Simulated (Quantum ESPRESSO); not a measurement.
## Sn2Ir: equation of state with PBEsol

Sn2Ir:

```
Ir Sn
1.0
     0.00000    3.16900    3.16900
     3.16900    0.00000    3.16900
     3.16900    3.16900    0.00000
Ir Sn
1 2
Cartesian
  0.0000 0.0000 0.0000
  4.7535 4.7535 4.7535
  1.5845 1.5845 1.5845
```

| Property | Result |
| --- | --- |
| Program | Quantum ESPRESSO 7.5 |
| Task | equation of state |
| Functional | PBEsol |
| Potentials or basis | GBRV 1.5 PBEsol |
| Cutoff | 925 eV |
| Density cutoff | 7401 eV |
| k mesh | 7 × 7 × 7 |
| Occupations | fermi-dirac, width 0.05 eV |
| Spin | no spin polarisation |

- Equilibrium volume: 21.25 Å³/atom
- Bulk modulus: 127 GPa
- Pressure derivative of the bulk modulus: 6.3

Energy against volume, from the lowest point:
```
volume (Å³/atom)  energy (meV/atom)
          19.944              37.11
          20.368              16.07
          20.792               4.09
          21.217               0.00
          21.641               2.69
          22.065              11.24
          22.490              24.89
```

All runs of the series together: 4.9 min on 2 threads of AMD EPYC 7R43 64-Core Processor (Zen 3), on a shared host.

Spin-orbit coupling is left out, which matters for the levels of Ir.
